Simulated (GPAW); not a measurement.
The system is WC (Qusongite).

```
W C
1.0
     2.90650    0.00000    0.00000
    -1.45325    2.51710    0.00000
     0.00000    0.00000    2.83660
W C
1 1
Direct
  0.00000 0.00000 0.00000
  0.66667 0.33333 0.50000
```

* Program: GPAW 26.7.0
* Task: relaxation of cell and atoms
* Functional: PBEsol
* Dispersion: D4
* Potentials or basis: PAW data sets generated in the run's folder for this functional
* Cutoff: 800 eV
* Basis: pw
* k mesh: 10 × 10 × 9
* Occupations: fermi-dirac, width 0.05 eV
* Spin: no spin polarisation

At the start: pressure -8.0 GPa; volume 10.38 Å³/atom.

Where does the relaxation end?

Over 4 steps the energy falls by 4.8 meV/atom and the volume is 10.18 Å³/atom (-1.9 %); space group P-6m2 (No. 187, to 0.05 Å).

The path:
| step | energy change (eV) | largest force (eV/Å) | pressure (GPa) | volume (Å³) |
| --- | --- | --- | --- | --- |
| 1 | 0.0000 | 0.0000 | -7.98 | 20.75 |
| 2 | -0.0080 | 0.0000 | -3.54 | 20.52 |
| 3 | -0.0096 | 0.0000 | 0.06 | 20.35 |
| 4 | -0.0097 | 0.0000 | -0.01 | 20.35 |

Final structure:
```yaml
crystal:
  lattice:
    - [2.88829, 0.00000, 0.00000]
    - [-1.44415, 2.50134, 0.00000]
    - [0.00000, 0.00000, 2.81680]
  atoms:
    - { symbol: W, position: [0.00000, 0.00000, 0.00000] }
    - { symbol: C, position: [0.66667, 0.33333, 0.50000] }
```

Caveat: the real-space grid changes only in steps as the cell moves; pairwise dispersion overbinds metals, which lowers pressure and volume.

Run time: the PBEsol+D4 cell relaxation behind this (2 atoms in its input) took 1.9 min of wall time on one thread of Arm Neoverse V2. The host was shared, so the time is rough.
